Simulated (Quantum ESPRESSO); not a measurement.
# TiSeS in Quantum ESPRESSO: settings compared, part 2 of 3

Quantum ESPRESSO 7.5.

## Step 3: Work function, PBEsol

Input file pw.in:

```
&CONTROL
  calculation = 'scf'
  prefix = 'pwscf'
  outdir = './tmp'
  pseudo_dir = './pseudo'
  tprnfor = .true.
  disk_io = 'low'
  tefield = .true.
  dipfield = .true.
/
&SYSTEM
  ibrav = 0
  celldm(1) = 8
  nat = 6
  ntyp = 3
  ecutwfc = 70
  nbnd = 33
  input_dft = 'pbesol'
  occupations = 'smearing'
  smearing = 'fd'
  degauss = 0.00367493
  edir = 3
  emaxpos = 0.9792
  eopreg = 0.0415
  eamp = 0
/
&ELECTRONS
  conv_thr = 6d-09
  electron_maxstep = 150
  mixing_beta = 0.3
  mixing_mode = 'local-TF'
/
ATOMIC_SPECIES
S     32.0600 S_ONCV_PBE-1.2.upf
Ti    47.8670 Ti_ONCV_PBE-1.2.upf
Se    78.9710 Se_ONCV_PBE-1.2.upf
CELL_PARAMETERS alat
  0.8239838915047   0.0000000000000   0.0000000000000
 -0.4119919457680   0.7135909823476   0.0000000000000
  0.0000000000000   0.0000000000000   5.6933203013439
ATOMIC_POSITIONS crystal
S      0.0000000000    0.0000000000    0.3111748765
Ti     0.3333333300    0.6666666600    0.3663613923
Se     0.6666666700    0.3333333400    0.4323384535
S      0.0000000000    0.0000000000    0.5676615465
Ti     0.3333333300    0.6666666600    0.6228480622
Se     0.6666666700    0.3333333400    0.6888251235
K_POINTS automatic
9 9 1 0 0 0
```

Input file pp_density.in:

```
&INPUTPP
  prefix = 'pwscf'
  outdir = './tmp'
  filplot = 'density.dat'
  plot_num = 0
/
&PLOT
  nfile = 1
  filepp(1) = 'density.dat'
  iflag = 3
  output_format = 6
  fileout = 'density.cube'
/
```

Input file pp_potential.in:

```
&INPUTPP
  prefix = 'pwscf'
  outdir = './tmp'
  filplot = 'potential.dat'
  plot_num = 11
/
&PLOT
  nfile = 1
  filepp(1) = 'potential.dat'
  iflag = 3
  output_format = 6
  fileout = 'potential.cube'
/
```

Input file pp_elf.in:

```
&INPUTPP
  prefix = 'pwscf'
  outdir = './tmp'
  filplot = 'elf.dat'
  plot_num = 8
/
&PLOT
  nfile = 1
  filepp(1) = 'elf.dat'
  iflag = 3
  output_format = 6
  fileout = 'elf.cube'
/
```

Potentials or basis: SG15 PBE 1.2.

The run is started by

```
$ OMP_NUM_THREADS=1 mpirun -n 2 pw.x -nk 2 -in pw.in > pw.out
$ OMP_NUM_THREADS=1 mpirun -n 1 pp.x -in pp_density.in > pp_density.out
$ OMP_NUM_THREADS=1 mpirun -n 1 pp.x -in pp_potential.in > pp_potential.out
$ OMP_NUM_THREADS=1 mpirun -n 1 pp.x -in pp_elf.in > pp_elf.out
```

pw.out:

```text
This program is part of the open-source Quantum ESPRESSO suite
     for quantum simulation of materials; please cite
         "P. Giannozzi et al., J. Phys.:Condens. Matter 21 395502 (2009);
         "P. Giannozzi et al., J. Phys.:Condens. Matter 29 465901 (2017);
         "P. Giannozzi et al., J. Chem. Phys. 152 154105 (2020);
     in publications or presentations arising from this work. More details at

     Presently no symmetry can be used with electric field

     IMPORTANT: XC functional enforced from input :
     Exchange-correlation= PBESOL
                           (   1   4  10   8   0   0   0)
     Any further DFT definition will be discarded
     Please, verify this is what you really want

     K-points division:     npool     =       2
     Subspace diagonalization in iterative solution of the eigenvalue problem:
     a serial algorithm will be used

     G-vector sticks info
     --------------------
     sticks:   dense  smooth     PW     G-vecs:    dense   smooth      PW
     Sum         847     847    253               135933   135933   22705

     Using Slab Decomposition

     bravais-lattice index     =            0
     lattice parameter (alat)  =       8.0000  a.u.
     unit-cell volume          =    1713.9717 (a.u.)^3
     number of atoms/cell      =            6
     number of atomic types    =            3
     number of electrons       =        48.00
     number of Kohn-Sham states=           33
     kinetic-energy cutoff     =      70.0000  Ry
     charge density cutoff     =     280.0000  Ry
     scf convergence threshold =      6.0E-09
     mixing beta               =       0.3000
     number of iterations used =            8  local-TF  mixing
     Exchange-correlation= PBESOL
                           (   1   4  10   8   0   0   0)

     celldm(1)=   8.000000  celldm(2)=   0.000000  celldm(3)=   0.000000
     celldm(4)=   0.000000  celldm(5)=   0.000000  celldm(6)=   0.000000

     crystal axes: (cart. coord. in units of alat)
               a(1) = (   0.823984   0.000000   0.000000 )
               a(2) = (  -0.411992   0.713591   0.000000 )
               a(3) = (   0.000000   0.000000   5.693320 )

     reciprocal axes: (cart. coord. in units 2 pi/alat)
               b(1) = (  1.213616  0.700682 -0.000000 )
               b(2) = (  0.000000  1.401363  0.000000 )
               b(3) = (  0.000000 -0.000000  0.175644 )

     PseudoPot. # 1 for S  read from file:
[... 43 lines left out ...]
         1        S      tau(   1) = (   0.0000000   0.0000000   1.7716182  )
         2        Ti     tau(   2) = (  -0.0000000   0.4757273   2.0858128  )
         3        Se     tau(   3) = (   0.4119919   0.2378637   2.4614413  )
         4        S      tau(   4) = (   0.0000000   0.0000000   3.2318790  )
         5        Ti     tau(   5) = (  -0.0000000   0.4757273   3.5460735  )
         6        Se     tau(   6) = (   0.4119919   0.2378637   3.9217021  )

     number of k points=    41  Fermi-Dirac smearing, width (Ry)=  0.0037
                       cart. coord. in units 2pi/alat
        k(    1) = (   0.0000000   0.0000000   0.0000000), wk =   0.0246914
        k(    2) = (   0.0000000   0.1557070   0.0000000), wk =   0.0493827
        k(    3) = (   0.0000000   0.3114140   0.0000000), wk =   0.0493827
        k(    4) = (   0.0000000   0.4671210   0.0000000), wk =   0.0493827
        k(    5) = (   0.0000000   0.6228280   0.0000000), wk =   0.0493827
        k(    6) = (   0.1348462   0.0778535   0.0000000), wk =   0.0493827
[... 33 lines left out ...]
        k(   40) = (   0.5393849   0.0000000   0.0000000), wk =   0.0493827
        k(   41) = (   0.5393849   0.1557070   0.0000000), wk =   0.0493827

     Dense  grid:   135933 G-vectors     FFT dimensions: (  36,  36, 243)

     Initial potential from superposition of free atoms

     starting charge      47.7240, renormalised to      48.0000

     negative rho (up, down):  4.211E-04 0.000E+00

     Adding external electric field

     Computed dipole along edir(3) :
        Dipole                0.0221 Ry au,          0.0561 Debye
        Dipole field          0.0002 Ry au,

        Potential amp.       -0.0141 Ry
        Total length         43.6564 bohr

     Starting wfcs are random

     Self-consistent Calculation

     iteration #  1     ecut=    70.00 Ry     beta= 0.30
     Davidson diagonalization with overlap
     ethr =  1.00E-02,  avg # of iterations = 15.1

     negative rho (up, down):  4.663E-05 0.000E+00
[... 331 lines left out ...]
        Potential amp.       -0.0069 Ry
        Total length         43.6564 bohr

     End of self-consistent calculation

          k = 0.0000 0.0000 0.0000 ( 16975 PWs)   bands (ev):

   -56.6571 -56.6496 -32.8265 -32.8157 -32.8021 -32.8020 -32.7972 -32.7972
   -12.7630 -12.6640 -11.6445 -11.4959  -3.9589  -3.4334  -1.7912  -1.7912
    -1.7756  -1.7756  -0.8851   0.0122   1.2586   1.2586   1.3036   1.3036
     1.3894   1.3894   1.3932   1.3932   1.9549   2.1915   4.5861   4.5864
     4.6687
[... 315 lines left out ...]
   -56.6487 -56.6412 -32.8937 -32.8890 -32.8306 -32.8258 -32.8064 -32.7957
   -11.4661 -11.4023 -11.1707 -11.1183  -3.8374  -3.7687  -3.2046  -3.0040
    -2.1672  -1.8952  -1.8743  -1.7927  -0.9647  -0.8196  -0.7675  -0.5933
     1.4162   1.5309   2.3576   2.4092   2.6217   2.6845   3.9408   4.0681
     4.5429

     the Fermi energy is     0.9942 ev

!    total energy              =    -309.52056143 Ry
     estimated scf accuracy    <          3.6E-09 Ry
     smearing contrib. (-TS)   =      -0.00077515 Ry
     internal energy E=F+TS    =    -309.51978628 Ry

     The total energy is F=E-TS. E is the sum of the following terms:
     one-electron contribution =   -1788.10718384 Ry
     hartree contribution      =     895.79548927 Ry
     xc contribution           =     -45.26106513 Ry
     ewald contribution        =     628.05297257 Ry
     electric field correction =       0.00000084 Ry

     convergence has been achieved in  20 iterations

     Forces acting on atoms (cartesian axes, Ry/au):

     atom    1 type  1   force =    -0.00000013   -0.00000011    0.00430385
     atom    2 type  2   force =    -0.00000004    0.00000007   -0.00757263
     atom    3 type  3   force =    -0.00000010    0.00000021    0.00553621
     atom    4 type  1   force =     0.00000020   -0.00000011    0.00216333
     atom    5 type  2   force =     0.00000006   -0.00000004   -0.00885776
     atom    6 type  3   force =     0.00000000   -0.00000002    0.00442700

     Total force =     0.014466     Total SCF correction =     0.000161

=------------------------------------------------------------------------------=
   JOB DONE.
=------------------------------------------------------------------------------=
```

pp_density.out:

```text
This program is part of the open-source Quantum ESPRESSO suite
     for quantum simulation of materials; please cite
         "P. Giannozzi et al., J. Phys.:Condens. Matter 21 395502 (2009);
         "P. Giannozzi et al., J. Phys.:Condens. Matter 29 465901 (2017);
         "P. Giannozzi et al., J. Chem. Phys. 152 154105 (2020);
     in publications or presentations arising from this work. More details at

     IMPORTANT: XC functional enforced from input :
     Exchange-correlation= PBESOL
                           (   1   4  10   8   0   0   0)
     Any further DFT definition will be discarded
     Please, verify this is what you really want

     G-vector sticks info
     --------------------
     sticks:   dense  smooth     PW     G-vecs:    dense   smooth      PW
     Sum         847     847    253               135933   135933   22705

     Using Slab Decomposition

     Adding external electric field

     Computed dipole along edir(3) :
        Dipole                0.0107 Ry au,          0.0272 Debye
        Dipole field          0.0001 Ry au,

        Potential amp.       -0.0069 Ry
        Total length         43.6564 bohr

     Calling punch_plot, plot_num =   0
     Writing data to file  density.dat
     Reading data from file  density.dat

     Writing data to be plotted to file density.cube
     Plot Type: 3D                     Output format: Gaussian cube

=------------------------------------------------------------------------------=
   JOB DONE.
=------------------------------------------------------------------------------=
```

pp_potential.out:

```text
This program is part of the open-source Quantum ESPRESSO suite
     for quantum simulation of materials; please cite
         "P. Giannozzi et al., J. Phys.:Condens. Matter 21 395502 (2009);
         "P. Giannozzi et al., J. Phys.:Condens. Matter 29 465901 (2017);
         "P. Giannozzi et al., J. Chem. Phys. 152 154105 (2020);
     in publications or presentations arising from this work. More details at

[... 33 lines left out ...]
     Writing data to file  potential.dat
     Reading data from file  potential.dat

     Writing data to be plotted to file potential.cube
     Plot Type: 3D                     Output format: Gaussian cube

=------------------------------------------------------------------------------=
   JOB DONE.
=------------------------------------------------------------------------------=
```

It took 6.1 min on 2 MPI ranks of Arm Neoverse V2, shared host; peak memory 0.8 GiB.

Results:

- Free energy: -4211.2418 eV
- Largest force: 0.228 eV/Å
- Band gap on the k mesh: none (metal or under the smearing width)
- Dipole across the slab: 0.03 D
- Work function of the upper face: 5.44 eV
- Work function of the lower face: 5.53 eV

Forces on the atoms (eV/Å):
```
S    0.000  0.000  0.111
Ti   0.000  0.000 -0.195
Se   0.000  0.000  0.142
S    0.000  0.000  0.056
Ti   0.000  0.000 -0.228
Se   0.000  0.000  0.114
```

Levels at points of the mesh, in eV from the Fermi level:
```csv
k point,band 22,band 23,band 24,band 25,band 26,band 27
"(0.00, 0.00, 0.00)",0.26,0.31,0.31,0.40,0.40,0.40
```

Caveat: the potentials were made for another functional, which shifts forces and pressure.

## Step 4: Work function, PBE

pw.in: that of step 3 with these lines changed.

```diff
@@ -17,3 +17,2 @@
   nbnd = 33
-  input_dft = 'pbesol'
   occupations = 'smearing'
```

pp_density.in is that of step 3.

pp_potential.in is that of step 3.

pp_elf.in is that of step 3.

Potentials or basis: SG15 PBE 1.2.

The run is started by

```
$ OMP_NUM_THREADS=1 mpirun -n 2 pw.x -nk 2 -in pw.in > pw.out
$ OMP_NUM_THREADS=1 mpirun -n 1 pp.x -in pp_density.in > pp_density.out
$ OMP_NUM_THREADS=1 mpirun -n 1 pp.x -in pp_potential.in > pp_potential.out
$ OMP_NUM_THREADS=1 mpirun -n 1 pp.x -in pp_elf.in > pp_elf.out
```

pw.out:

```text
This program is part of the open-source Quantum ESPRESSO suite
     for quantum simulation of materials; please cite
         "P. Giannozzi et al., J. Phys.:Condens. Matter 21 395502 (2009);
         "P. Giannozzi et al., J. Phys.:Condens. Matter 29 465901 (2017);
         "P. Giannozzi et al., J. Chem. Phys. 152 154105 (2020);
     in publications or presentations arising from this work. More details at

     Presently no symmetry can be used with electric field

     K-points division:     npool     =       2
     Subspace diagonalization in iterative solution of the eigenvalue problem:
     a serial algorithm will be used

     G-vector sticks info
     --------------------
     sticks:   dense  smooth     PW     G-vecs:    dense   smooth      PW
     Sum         847     847    253               135933   135933   22705

     Using Slab Decomposition

[... 619 lines left out ...]
    -1.7717  -1.7717  -0.8541   0.0120   1.2326   1.2326   1.2768   1.2768
     1.3988   1.3988   1.4022   1.4022   1.9717   2.1987   4.5242   4.5242
     4.6028
[... 315 lines left out ...]
   -56.7232 -56.7171 -33.0116 -33.0083 -32.9505 -32.9471 -32.9247 -32.9155
   -11.4872 -11.4237 -11.2006 -11.1500  -3.7685  -3.6997  -3.1517  -2.9569
    -2.1294  -1.8780  -1.8643  -1.7759  -0.9426  -0.8018  -0.7602  -0.5919
     1.4391   1.5461   2.3460   2.3925   2.6098   2.6702   3.9058   4.0278
     4.4878

     the Fermi energy is     1.0272 ev

!    total energy              =    -310.02826087 Ry
     estimated scf accuracy    <          1.4E-09 Ry
     smearing contrib. (-TS)   =      -0.00079526 Ry
     internal energy E=F+TS    =    -310.02746561 Ry

     The total energy is F=E-TS. E is the sum of the following terms:
     one-electron contribution =   -1788.31044685 Ry
     hartree contribution      =     896.11744478 Ry
     xc contribution           =     -45.88743706 Ry
     ewald contribution        =     628.05297257 Ry
     electric field correction =       0.00000094 Ry

     convergence has been achieved in  28 iterations

     Forces acting on atoms (cartesian axes, Ry/au):

     atom    1 type  1   force =     0.00000001   -0.00000016   -0.00512615
     atom    2 type  2   force =    -0.00000003   -0.00000001   -0.00647838
     atom    3 type  3   force =     0.00000006   -0.00000004    0.01006026
     atom    4 type  1   force =    -0.00000004    0.00000005   -0.00385695
     atom    5 type  2   force =    -0.00000000   -0.00000001   -0.00721054
     atom    6 type  3   force =     0.00000000    0.00000016    0.01261177

     Total force =     0.019884     Total SCF correction =     0.000150

=------------------------------------------------------------------------------=
   JOB DONE.
=------------------------------------------------------------------------------=
```

pp_potential.out:

```text
This program is part of the open-source Quantum ESPRESSO suite
     for quantum simulation of materials; please cite
         "P. Giannozzi et al., J. Phys.:Condens. Matter 21 395502 (2009);
         "P. Giannozzi et al., J. Phys.:Condens. Matter 29 465901 (2017);
         "P. Giannozzi et al., J. Chem. Phys. 152 154105 (2020);
     in publications or presentations arising from this work. More details at

[... 33 lines left out ...]
     Writing data to file  potential.dat
     Reading data from file  potential.dat

     Writing data to be plotted to file potential.cube
     Plot Type: 3D                     Output format: Gaussian cube

=------------------------------------------------------------------------------=
   JOB DONE.
=------------------------------------------------------------------------------=
```

Run time: 7.9 min. Hardware: 2 MPI ranks of Arm Neoverse V2, shared host; peak memory 0.78 GiB.

What came out:

| Item | Value |
| --- | --- |
| Free energy | -4218.1494 eV |
| Largest force | 0.324 eV/Å |
| Band gap on the k mesh | none (metal or under the smearing width) |
| Dipole across the slab | 0.03 D |
| Work function of the upper face | 5.41 eV |
| Work function of the lower face | 5.51 eV |

Forces in eV/Å, atoms in the order of the input:
```
S    0.000  0.000 -0.132
Ti   0.000  0.000 -0.167
Se   0.000  0.000  0.259
S    0.000  0.000 -0.099
Ti   0.000  0.000 -0.185
Se   0.000  0.000  0.324
```

Levels at points of the mesh, in eV from the Fermi level:
```tsv
k point	band 21	band 22	band 23	band 24	band 25	band 26	band 27	band 28
(0.00, 0.00, 0.00)	0.21	0.21	0.25	0.25	0.37	0.37	0.38	0.38
```

(Part 2 of 3 ends here.)
